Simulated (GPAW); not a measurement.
Runs of GPAW 26.7.0 on SrC2. Symmetry: I4/mmm, No. 139, tetragonal system. Conventional cell: a = 4.114 Å, b = 4.114 Å, c = 6.766 Å, α = 90.00°, β = 90.00°, γ = 90.00°. Sr (site symmetry 4/mmm) has 10 C at 2.79 to 2.97 Å as nearest neighbours. C (site symmetry 4mm) has 1 C at 1.19 Å as nearest neighbours. 

```tsv
task	level	potentials or basis	cell	k mesh	band path	band points	gap on the mesh (eV)	pressure (GPa)	largest force (eV/Å)
single point	PBE	GPAW PAW data sets (gpaw-data 1.2.1), pw	as given	9 × 9 × 9	-	-	1.98	(a)	6.65
single point	TB-mBJ	GPAW PAW data sets for LDA (gpaw-data 1.2.1), pw	as given	8 × 8 × 8	-	-	(b)	-	-
band structure	r2SCAN	GPAW PAW data sets (gpaw-data 1.2.1), pw	as given	7 × 7 × 7	GXYSGZS1NPY1Z,XP	60	2.34	6.0	6.04
single point	PBE	GPAW PAW data sets (gpaw-data 1.2.1), pw	atoms moved at random, drawn with an rms of 0.05 Å	9 × 9 × 9	-	-	2.04	9.1	8.65
```

Alike in all rows: no spin polarisation; cutoff (eV) 800; smearing fermi-dirac 0.05 eV.

Q: Estimate the missing entries.

A: (a) 7.2; (b) 3.34.

Caveats: an odd mesh through Γ misses points on the zone boundary, where band edges often lie (some runs); the PAW data sets were made with another functional, which shifts forces and pressure a little (some runs); forces of over 1 eV/Å show positions far from the minimum, so gaps and moduli don't describe the material at rest (some runs); a model potential gives levels but no total energy (some runs).

A k mesh can miss the band edges, and the runs leave out spin-orbit coupling on Sr.

Wall-clock times with 3 atoms in the input: TB-mBJ single point, 2.9 min; PBE single point (2 runs), 84 s to 7 min each; r2SCAN band structure, 4.5 min. They ran on one thread of Arm Neoverse V2. This isn't a like-for-like benchmark. The hosts were shared with other jobs.
